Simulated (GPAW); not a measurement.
# CuAu (R-3m) in GPAW: reference runs

Reference runs on CuAu: the cell as given and a disturbed copy.

All numbers are computed with GPAW 26.7.0; they aren't measurements. Logs are shortened: lines on timing, memory, paths and dates and some standing lists are left out, and cuts for length are marked. The log counts tension as positive stress, the text compression.

### 1 Starting point

Symmetry: R-3m, No. 166, trigonal system. The conventional cell has a = 2.886 Å, b = 2.886 Å, c = 12.769 Å, α = 90.00°, β = 90.00°, γ = 120.00°. Around Au (site symmetry -3m) lie 6 Cu at 2.70 Å and 6 Au at 2.89 Å. Around Cu (site symmetry -3m) lie 6 Au at 2.70 Å and 6 Cu at 2.89 Å.

The cell comes from a database or a generator and needn't be the stable form of this composition.

### 2 Single point, PBEsol

run.py

```python
from ase import Atoms
from ase.dft.bandgap import bandgap
from ase.io import write
from ase.units import GPa
from gpaw import GPAW, PW, setup_paths

setup_paths.insert(0, '.')

atoms = Atoms(['Au', 'Cu'],
              cell=[[1.4430568479, 0.8331492596, 4.2561707609],
                    [-1.4430568479, 0.8331492596, 4.2561707609],
                    [0.0, -1.6662985192, 4.2561707609]],
              scaled_positions=[[0.0, 0.0, 0.0],
                                [0.5, 0.5, 0.5]],
              pbc=True)

calc = GPAW(mode=PW(600),
            xc='PBEsol',
            kpts={'size': (11, 11, 11), 'gamma': True},
            occupations={'name': 'fermi-dirac', 'width': 0.05},
            nbands=23,
            convergence={'density': 1e-05, 'energy': 1e-05},
            maxiter=150,
            txt='gpaw.txt')
atoms.calc = calc
energy = atoms.get_potential_energy()
forces = atoms.get_forces()
stress = atoms.get_stress()
calc.write('gs.gpw')
write('result.traj', atoms)
print(f'Energy: {energy:.6f} eV')
print('Forces (eV/A):')
print(forces.round(4))
print('Stress (GPa):', (stress / GPa).round(3))
print('Fermi level:', round(calc.get_fermi_level(), 4), 'eV')
print(f'Gap: {bandgap(calc)[0]:.4f} eV, direct: {bandgap(calc, direct=True)[0]:.4f} eV')
```

Potentials or basis: PAW data sets generated in the run's folder for this functional, pw.

On the command line:

```bash
$ gpaw-setup -f PBEsol Au Cu
$ OMP_NUM_THREADS=1 python run.py
```

gpaw.txt:

```text
__  _  _
 | _ |_)|_||  |
 |__||  | ||/\| - 26.7.0

Input parameters:
  mode=PW(ecut=600.0),
  convergence={'density': 1e-05, 'energy': 1e-05},
  kpts=MonkhorstPack(size=(11, 11, 11), gamma=True),
  maxiter=150,
  nbands=23,
  occupations=Occupations(name='fermi-dirac', width=0.05),
  xc=XC(name='PBEsol')

Diagonalizing LCAO Hamiltonian
Converting LCAO to pw mode

       Cu

       Au

Atoms  # Å, Bohr magnetons
|   | symbol |        x |        y |        z |    initial magnetic moments |
|---|--------|----------|----------|----------|-----------------------------|
| 0 |     Au | 0.000000 | 0.000000 | 0.000000 | ( 0.0000,  0.0000,  0.0000) |
| 1 |     Cu | 0.000000 | 0.000000 | 6.384256 | ( 0.0000,  0.0000,  0.0000) |

Unit cell  # Å
| periodic |         x |         y |        z |  lengths |    angles |
|----------|-----------|-----------|----------|----------|-----------|
|      yes |  1.443057 |  0.833149 | 4.256171 | 4.570726 | 36.808229 |
|      yes | -1.443057 |  0.833149 | 4.256171 | 4.570726 | 36.808229 |
|      yes |  0.000000 | -1.666299 | 4.256171 | 4.570726 | 36.808229 |

Number of symmetries: 12
Symmetry operations  # r_c * U_cc + t_c -> r_c
|    | kind |            matrix            |
|----|------|------------------------------|
|  0 |  E   |  1, 0, 0,  0, 1, 0,  0, 0, 1 |
|  1 |  σ   |  1, 0, 0,  0, 0, 1,  0, 1, 0 |
|  2 |  σ   |  0, 1, 0,  1, 0, 0,  0, 0, 1 |
|  3 |  C3  |  0, 1, 0,  0, 0, 1,  1, 0, 0 |
|  4 |  C3  |  0, 0, 1,  1, 0, 0,  0, 1, 0 |
|  5 |  σ   |  0, 0, 1,  0, 1, 0,  1, 0, 0 |
|  6 |  C2  |  0, 0,-1,  0,-1, 0, -1, 0, 0 |
|  7 |  S6  |  0, 0,-1, -1, 0, 0,  0,-1, 0 |
|  8 |  S6  |  0,-1, 0,  0, 0,-1, -1, 0, 0 |
|  9 |  C2  |  0,-1, 0, -1, 0, 0,  0, 0,-1 |
| 10 |  C2  | -1, 0, 0,  0, 0,-1,  0,-1, 0 |
| 11 |  i   | -1, 0, 0,  0,-1, 0,  0, 0,-1 |

BZ-sampling:
  Number of BZ points: 1331
  Number of IBZ points: 146

  Monkhorst-Pack size: [11, 11, 11]
  Monkhorst-Pack shift: [0, 0, 0]

K-points  # in reciprocal-cell coordinates
|     |                                coordinates |     weight |
|-----|--------------------------------------------|------------|
|   0 | (  0.00000000,   0.00000000,   0.00000000) | 0.00075131 |
|   1 | (  0.09090909,   0.00000000,  -0.09090909) | 0.00450789 |
|   2 | (  0.09090909,   0.00000000,   0.00000000) | 0.00450789 |
|   3 | (  0.09090909,   0.09090909,  -0.09090909) | 0.00450789 |
|   4 | (  0.09090909,   0.09090909,   0.00000000) | 0.00450789 |
|   5 | (  0.09090909,   0.09090909,   0.09090909) | 0.00150263 |
|   6 | (  0.18181818,  -0.09090909,  -0.09090909) | 0.00450789 |
|   7 | (  0.18181818,   0.00000000,  -0.18181818) | 0.00450789 |
|   8 | (  0.18181818,   0.00000000,  -0.09090909) | 0.00901578 |
|   9 | (  0.18181818,   0.00000000,   0.00000000) | 0.00450789 |
| ... |                                            |            |
| 145 | (  0.45454545,   0.45454545,   0.45454545) | 0.00150263 |

Plane wave coefficients: 1039
Cutoff: 600.0 eV

Spin-components: 1 (collinear spins)
Bands:           23
Projectors:      12
Spin-degeneracy: 2
Datatype:        complex128

Parallelization:
  kpt:    1
  domain: 1
  band:   1

Density:
  Valence electrons: 22.0
  Components: 1
  Grid points: [27 27 27]
  Charge: 0.0  # |e|

Potential:
  Grid points: [27 27 27]

species:
  Au:
    name:    Gold
    Z:       79.0
    valence: 11
    core:    68
    charge:  0.0  # [|e|]
    compensation charges:
      type: gauss
      rc: 0.42  # [Å]
      lmax: 2
    cutoffs:
      filter: 2.33  # [Å]
      core: 2.81  # [Å]
    projectors
    | kind |    occ | energy [eV] | rcut [Å] |
    |------|--------|-------------|----------|
    |   6s |  1.000 |      -5.766 |    1.323 |
    |   6p |  0.000 |      -0.708 |    1.323 |
    |   5d | 10.000 |      -6.915 |    1.323 |
    |    s |        |      21.446 |    1.323 |
    |    p |        |      26.504 |    1.323 |
    |    d |        |      20.296 |    1.323 |

    Using partial waves for Au as LCAO basis

  Cu:
    name:    Copper
    Z:       29.0
    valence: 11
    core:    18
    charge:  0.0  # [|e|]
    compensation charges:
      type: gauss
      rc: 0.33  # [Å]
      lmax: 2
    cutoffs:
      filter: 2.06  # [Å]
      core: 2.43  # [Å]
    projectors
    | kind |    occ | energy [eV] | rcut [Å] |
    |------|--------|-------------|----------|
    |   4s |  1.000 |      -4.607 |    1.164 |
    |   4p |  0.000 |      -0.637 |    1.164 |
    |   3d | 10.000 |      -5.060 |    1.058 |
    |    s |        |      22.604 |    1.164 |
    |    p |        |      26.574 |    1.164 |
    |    d |        |      22.151 |    1.058 |

    Using partial waves for Cu as LCAO basis

Reference energy: -561440.136212  # eV

eigensolver:
  PPCG
  Converge bands: occupied
  niter=2

density mixing:
  MSR1-Mixer
  Pratt-step length: 0.05
  Maximum mixing coefficient: 0.75
  Old densities: 10
  SVD Regularization: 0.005
  Good broyden scale: 1.0
  Trust region scale: 1.0
  Backstep threshold: 4.0
  History deletion threshold: 6.0
  Fourier metric: weight=20.0, sigma=0.015

occupation numbers:
  Fermi-Dirac:
    width: 0.0500  # eV

poisson solver:
  ecut: 4800.0  # eV

xc functional:
  name: PBEsol with 2 nearest neighbor stencil

convergence criteria:
- Maximum integral of absolute [dens]ity change: 1e-05 electrons / valence electron
- Maximum [total energy] change in last 3 cyles: 1e-05 eV / valence electron
- Maximum integral of absolute [eigenst]ate change: 4e-08 eV^2 / valence electron
maximum number of iterations: 150

SCF iterations
|iter     | |      energy | eigst |  dens |
|---------|-|-------------|-------|-------|
|iter:   1| |   -9.148438 | -0.29 |       |
|iter:   2| |   -8.766310 | -2.70 | -0.97 |
|iter:   3| |   -8.096742 | -2.01 | -1.05 |
|iter:   4| |   -8.006135 | -2.80 | -1.52 |
|iter:   5| |   -7.994743 | -4.29 | -1.99 |
|iter:   6| |   -7.989531 | -4.23 | -2.17 |
|iter:   7| |   -7.989289 | -5.08 | -2.74 |
|iter:   8| |   -7.989277 | -5.70 | -3.24 |
|iter:   9| |   -7.989277c| -7.59c| -4.14 |
|iter:  10| |   -7.989277c| -7.47c| -4.60 |
|iter:  11| |   -7.989277c| -8.07c| -5.36c|

Converged in 11 steps
Energy contributions relative to reference atoms: (reference = -561440.136212)

Energy contributions:
  Kinetic:         -26.472046
  Coulomb:          21.478000
  Zero:              0.211493
  External:          0.000000
  Xc:               -3.202733
  Entropy:          -0.007982
  Spinorbit:         0.000000
  ----------------------------
  Free energy:      -7.993267
  Extrapolated:     -7.989277

dipole moment: (0.000000, 0.000000, -44.048806)  # |e|*Ang

Fermi level: 8.311
Eigenvalues  # (at kpt = [0.000, 0.000, 0.000])
| band index |      eig [eV] | occ [0-2] |
|------------|---------------|-----------|
|          0 |        -1.151 |     2.000 |
|        ... |               |           |
|          4 |         4.555 |     2.000 |
|          5 |         4.555 |     2.000 |
|          6 |         5.617 |     2.000 |
|          7 |         6.134 |     2.000 |
|          8 |         6.134 |     2.000 |
|          9 |         6.756 |     2.000 |
[... 8 lines left out ...]
|         18 |        28.881 |     0.000 |
|         19 |        29.743 |     0.000 |
|        ... |               |           |
|         22 |        33.046 |     0.000 |

No gap
No difference between direct/indirect transitions

Forces  # eV/Ang
|       x |       y |        z |
|---------|---------|----------|
| 0.00000 | 0.00000 | -0.00000 |  # Au   0
| 0.00000 | 0.00000 |  0.00000 |  # Cu   1

Stress tensor  # eV/Ang^3
|        x |         y |         z |
|----------|-----------|-----------|
| 0.041069 |  0.000000 |  0.000000 |
| 0.000000 |  0.041069 | -0.000000 |
| 0.000000 | -0.000000 |  0.031008 |

# Writing to gs.gpw (mode='')
```

Wall time 2.6 min (1 thread of Arm Neoverse V1, shared host); peak memory 0.23 GiB.

Results:

```yaml
Free_energy: -7.9933 eV
Pressure: -6.0 GPa
Band_gap_on_the_k_mesh: none (metal or under the smearing width)
```

Levels at points of the mesh, in eV from the Fermi level:
```tsv
k point	band 9	band 10	band 11	band 12	band 13	band 14
(0.00, 0.00, 0.00)	-2.18	-1.56	-1.56	-0.13	4.59	15.47
```

Caveat: with these Cu and Au data sets, volumes or pressures lay over 1.5 % or 2 GPa off other programs in two to four cells of ten; the program warned that so skewed a cell can give wrong results.

### 3 Single point, PBEsol (atoms moved at random, drawn with an rms of 0.05 Å)

Changes to run.py since step 2:

```diff
@@ -12,4 +12,4 @@
                     [0.0, -1.6662985192, 4.2561707609]],
-              scaled_positions=[[0.0, 0.0, 0.0],
-                                [0.5, 0.5, 0.5]],
+              scaled_positions=[[-0.001716, 0.012131, -0.012322],
+                                [0.500736, 0.501426, 0.49993]],
               pbc=True)
```

Potentials or basis: PAW data sets generated in the run's folder for this functional, pw.

On the command line:

```bash
$ gpaw-setup -f PBEsol Au Cu
$ OMP_NUM_THREADS=1 python run.py
```

It took 11 min on 1 thread of Arm Neoverse V1, shared host; peak memory 0.56 GiB.

It converged, with:

```yaml
Free_energy: -7.9912 eV
Pressure: -6.0 GPa
Largest_force: 0.136 eV/Å
Band_gap_on_the_k_mesh: none (metal or under the smearing width)
```

Forces on the atoms (eV/Å):
```
Au   0.037 -0.053  0.120
Cu  -0.037  0.053 -0.120
```

Stress tensor (GPa, compression positive):
```
-6.53 -0.01  0.05
-0.01 -6.58 -0.02
 0.05 -0.02 -4.87
```

Levels at points of the mesh, in eV from the Fermi level:
| k point | band 7 | band 8 | band 9 | band 10 | band 11 | band 12 | band 13 | band 14 | band 15 | band 16 |
| --- | --- | --- | --- | --- | --- | --- | --- | --- | --- | --- |
| (0.00, 0.00, 0.00) | -2.69 | -2.18 | -2.18 | -1.56 | -1.56 | -0.13 | 4.59 | 15.48 | 16.30 | 16.30 |

Caveat: with these Cu and Au data sets, volumes or pressures lay over 1.5 % or 2 GPa off other programs in two to four cells of ten; the program warned that so skewed a cell can give wrong results.
